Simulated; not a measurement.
**ZrW2: from the start to rest**

The start is ZrW2, a crystal from a database, its volume scaled a little. Where does it settle when we relax cell and atoms, and what is it like there?

Computed, not measured: unnamed code, DFT, PBE, no spin polarisation, plane waves, PAW.

## Step 1: The structure

It takes space group Fd-3m (No. 227, cubic). The conventional cell has a = 7.696 Å, b = 7.696 Å, c = 7.696 Å, α = 90.00°, β = 90.00°, γ = 90.00°. Around Zr (site symmetry -43m) lie 12 W at 3.19 Å and 4 Zr at 3.33 Å. W (site symmetry -3m) is surrounded by 6 W at 2.72 Å.

Its coordinates follow in the input file.

The first density is read from a saved solution for the starting cell.

## Step 2: The relaxation

File input.yaml:

```yaml
crystal:
  lattice:
    - [0.0, 3.848168, 3.848168]
    - [3.848168, 0.0, 3.848168]
    - [3.848168, 3.848168, 0.0]
  atoms:
    - { symbol: Zr, position: [0.0, 0.0, 0.0] }
    - { symbol: Zr, position: [0.25, 0.25, 0.25] }
    - { symbol: W, position: [0.625, 0.625, 0.625] }
    - { symbol: W, position: [0.125, 0.625, 0.625] }
    - { symbol: W, position: [0.625, 0.625, 0.125] }
    - { symbol: W, position: [0.625, 0.125, 0.625] }
  symmetry: { tolerance: 0.0003 }
kpoints:
  mp_grid: { grid: [8, 8, 8], shift: [0, 0, 0] }
magnetization:
  spin_polarized: false
scf:
  occupations: { method: fermi_dirac }
  lower_state_search: "off"
hamiltonian:
  pseudopotentials: { kind: paw }
  xc: pbe
basis:
  ecutwfc: 420
  fft_grid_basis: typed
relax:
  max_steps: 40
  cell: { p_target: 0.0 }
  f_tol: 0.03
output:
  forces: true
  stress: true
  eigenvalues: true
  bader: true
  populations: true
  elf: true
  write_potential: true
  volumetric_format: npy
  dos:
    e_range: [-12, 8]
    de: 0.05
    projected: { site_lists: { W: [W], Zr: [Zr] } }
checkpoint:
  read: saved_state
```

Command:

```bash
> dft run input.yaml --threads 2 --pin off --max-ram 2560MiB --backend cpu --events-out ev --progress --plain --runs-dir out
```

**Question.** What will these runs give? Wanted: moves; energy gained; largest move; cell; volume; pressure at the end; character; Bader charges.

As calculated:

| quantity | value |
| --- | --- |
| moves | 2 |
| energy gained | 3.4 meV/atom |
| largest move | 0.00 Å |
| space group (0.01 Å), before / after | Fd-3m / Fd-3m |
| cell | a = 5.412 Å, b = 5.412 Å, c = 5.412 Å, α = 60.00°, β = 60.00°, γ = 60.00° |
| volume | 18.69 Å³/atom (-1.6 %) |
| pressure at the end | 0.01 GPa |
| formation energy (elements from separate runs) | -0.14 eV/atom |
| character | metal |
| density of states, mean within 0.25 eV of the Fermi level | 2.8 per eV per cell |
| Bader charges | Zr +1.39, W -0.70 e |

What this shows: The volume shrank by 1.6 %, and the atoms end where they began within the cell; the energy fell by 3.4 meV per atom. The run held to 48 symmetry operations, so a lower structure without them is not ruled out. It is a metal; within 0.25 eV of the Fermi level the density of states averages 2.8 per eV per cell, mostly W d (58 %) and Zr d (28 %). By Bader's partition Zr gives up most (+1.39 e) and W takes most (-0.70 e). Against the elements' reference phases (Zr hcp, W bcc; separate runs with the same functional) the formation energy is -0.14 eV per atom, so it is bound against them, though other compounds may compete.

Timing: the run behind this (6 atoms in its input) took 81 s (wall time) on 2 threads of Arm Neoverse N1, with a peak memory of 0.51 GiB. The host was shared with other jobs. The program was a development build.
